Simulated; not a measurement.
SiRu:

```
CELL_PARAMETERS angstrom
2.91612 0.00000 0.00000
0.00000 2.91612 0.00000
0.00000 0.00000 2.91612
ATOMIC_POSITIONS crystal
Ru 0.00000 0.00000 0.00000
Si 0.50000 0.50000 0.50000
```

The cell comes from a database or a generator and needn't be the stable form of this composition.

Program: an electronic-structure code. Alike in all runs: potentials or basis built-in PAW; cell as given; smearing fermi-dirac 0.05 eV; the mesh is coarse, so values aren't converged.

**Question.** Order these runs on this cell by their pressure, lowest first.
A. level r2SCAN0; spin off; k mesh 5 × 5 × 5; cutoff (eV) 500
B. level PBE0; spin SOC, no magnetisation; k mesh 4 × 4 × 4; cutoff (eV) 420
C. level HSE03; spin off; k mesh 5 × 5 × 5; cutoff (eV) 420; points for each segment of the path 4
D. level B3LYP; spin off; k mesh 5 × 5 × 5; cutoff (eV) 420

**Answer.** A (-8.5 GPa), C (-3.7 GPa), B (-1.5 GPa), D (6.4 GPa).

Caveats: all runs use coarse meshes; the PAW data sets come from PBE, with cores solved anew for the run's functional, which leaves a small shift of forces and pressure; the thresholds are loose for stress.

Wall-clock times with 2 atoms in the input: r2SCAN0 single point, 12 s; B3LYP single point, 22 s; PBE0 single point with spin-orbit coupling, 23 s; HSE03 band structure, 67 s. They ran on one NVIDIA H100 GPU, with 2 threads of AMD EPYC 7R13 (Zen 3). Each time covers all that its run computed. The hosts were shared with other jobs. The program was a development build.
